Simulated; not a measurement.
## Te₃As₂, settings compared

Input:

```yaml
crystal:
  lattice:
    - [0.0, 4.033166, 0.0]
    - [7.200934, -2.016583, 0.0]
    - [0.875965, 0.0, -9.89303]
  atoms:
    - { symbol: As, position: [0.6129, 0.2258, 0.5596] }
    - { symbol: As, position: [0.3871, 0.7742, 0.4404] }
    - { symbol: As, position: [0.201, 0.402, 0.8592] }
    - { symbol: As, position: [0.799, 0.598, 0.1408] }
    - { symbol: Te, position: [0.0289, 0.0578, 0.7116] }
    - { symbol: Te, position: [0.9711, 0.9422, 0.2884] }
    - { symbol: Te, position: [0.778, 0.556, 0.6594] }
    - { symbol: Te, position: [0.222, 0.444, 0.3406] }
    - { symbol: Te, position: [0.3747, 0.7494, 0.9637] }
    - { symbol: Te, position: [0.6253, 0.2506, 0.0363] }
  symmetry: { tolerance: 0.0003 }
kpoints:
  mp_grid: { grid: [5, 5, 2], shift: [0, 0, 0] }
magnetization:
  spin_polarized: false
scf:
  occupations: { method: cold, width: 0.024 }
hamiltonian:
  pseudopotentials: { kind: paw }
  xc: pbe
basis:
  ecutwfc: 420
output:
  forces: true
  stress: true
  eigenvalues: true
  write_density: true
  write_potential: true
  elf: true
  volumetric_format: npy
```

The command:

```bash
dft run input.yaml --threads 1 --pin off --max-ram 2560MiB --backend cpu --events-out ev --progress --plain --runs-dir out
```

Origin of the cell: a database entry, scaled a little.

Output of this run (shortened):

```
SCF iter   1: F=—  HF=-61304.334958 eV  Δρ=1.88e-3  dr2=2.63e-2  defer=29
SCF iter   2: F=—  HF=-61304.328258 eV  S|Δr|=    0.00e0  Δρ=9.49e-4  dr2=3.58e-3  defer=176
SCF iter   3: F=—  HF=-61304.328772 eV  S|Δr|=    0.00e0  Δρ=4.29e-4  dr2=9.21e-4  defer=176
SCF iter   4: F=—  HF=-61304.328922 eV  S|Δr|=    0.00e0  Δρ=1.54e-4  dr2=1.30e-4  defer=176
SCF iter   5: F=—  HF=-61304.328956 eV  S|Δr|=    0.00e0  Δρ=5.36e-5  dr2=1.33e-5  defer=176
SCF iter   6: F=—  HF=-61304.328982 eV  S|Δr|=    0.00e0  Δρ=2.07e-5  dr2=1.83e-6  defer=176
SCF iter   7: F=—  HF=-61304.328983 eV  S|Δr|=    0.00e0  Δρ=6.46e-6  dr2=2.35e-7  defer=176
SCF iter   8: F=-61304.328983 eV  HF=-61304.328983 eV  S|Δr|=    0.00e0  Δρ=2.33e-6  dr2=2.44e-8
SCF 1 converged in 8 iterations: F = -61304.328983 eV  dr2 = 2.44e-8
SCF converged after 8 iterations
Stability not checked: this state was not tested for a lower state beside it, because cold or Methfessel-Paxton smearing, or corrected tetrahedra, fill the levels in a way that the test cannot read (fill_not_monotonic; […]
Free energy (F): -61304.328983 eV
Harris-Foulkes:  -61304.328983 eV  (|F-HF|=1.24e-9)
Internal energy: -61304.328983 eV  (E = F + TS)
E sigma→0 (E₀):  -61304.328983 eV
Fermi energy:    9.354420 eV
--- Per-component energies (eV) ---
  E_band       = -2536.753648
  E_kinetic    = 1488.590399
  E_local      = -15027.222418  (includes V_loc(G=0)·N_el)
  E_nonlocal   = -4545.403081
  E_hartree    = 8915.232377
  E_xc         = -1061.446646
  E_vxc        = -939.713663  (∫ρ·V_xc dr)
  E_paw        = -35309.560953  (= ΣΔE_a)
  E_vpaw       = -1343.476506  (= ΣTr[D̂ρ^β])
  E_aug_tail   = -0.001043  (compensation charges beyond the density's cutoff)
  E_ewald      = -15764.517618
  E_smearing   = 0.000000  (= −TS)
  Σ components = -61304.328983   (vs F -61304.328983, Δ=0.00e0)
--- Forces (eV/Å), atoms counted from 1 ---
  atom   1  As     0.058562     0.000000     0.289159
  atom   2  As    -0.058562     0.000000    -0.289159
[… 3 lines left out …]
  atom   6  Te     0.035535     0.000000     0.204911
  atom   7  Te     0.090536     0.000000    -0.139330
  atom   8  Te    -0.090536     0.000000     0.139330
  atom   9  Te    -0.020842     0.000000     0.005900
  atom  10  Te     0.020842     0.000000    -0.005900
  max |Σ_I F_I| component: 0.00e0 eV/Å
--- Stress (GPa, compression-positive) ---
        1.360077       0.000000      -0.311697
        0.000000       1.461165       0.000000
       -0.311696       0.000000       1.526688
  P = ⅓ Tr σ = 1.4493 GPa (14.493 kbar)
```

The same input was run again with these changes:

1. `scf.mixing.algorithm` default → broyden; `scf.mixing.beta` default → 0.9; `scf.mixing.ndim` default → 16
2. `scf.occupations.width` 0.024 → default; `scf.occupations.method` cold → tetrahedron; `hamiltonian.xc` pbe → rpbe
3. `basis.xc_grid` default → 1
4. `basis.ecutrho_ratio` default → 12; `basis.ecutwfc` 420 → "600 eV"

```
 run        end  SCF iterations  P (GPa)  max force component (eV/Å)  moment (μB)  ΔE(σ→0) (meV/atom)
base  converged               8     1.45                       0.289            –                   0
   1  converged               8     1.45                       0.289            –                0.00
   2  converged               8     2.90                       0.302            –                   –
   3  converged               8     1.45                       0.289            –                0.00
   4  converged               8     1.44                       0.289            –               -0.93
```

Energies are compared only where functional, datasets, charge and starting cell are the same.

Caveats of the base run: no spin-orbit coupling, though heavy elements are present.

Run 2: forces and stress under tetrahedra may miss the slope of the energy; forces of this functional can be a tenth off on datasets made under PBE.

Time of the base run: 26 s of wall time on 1 CPU thread(s) of a shared host, from the program's own first density.
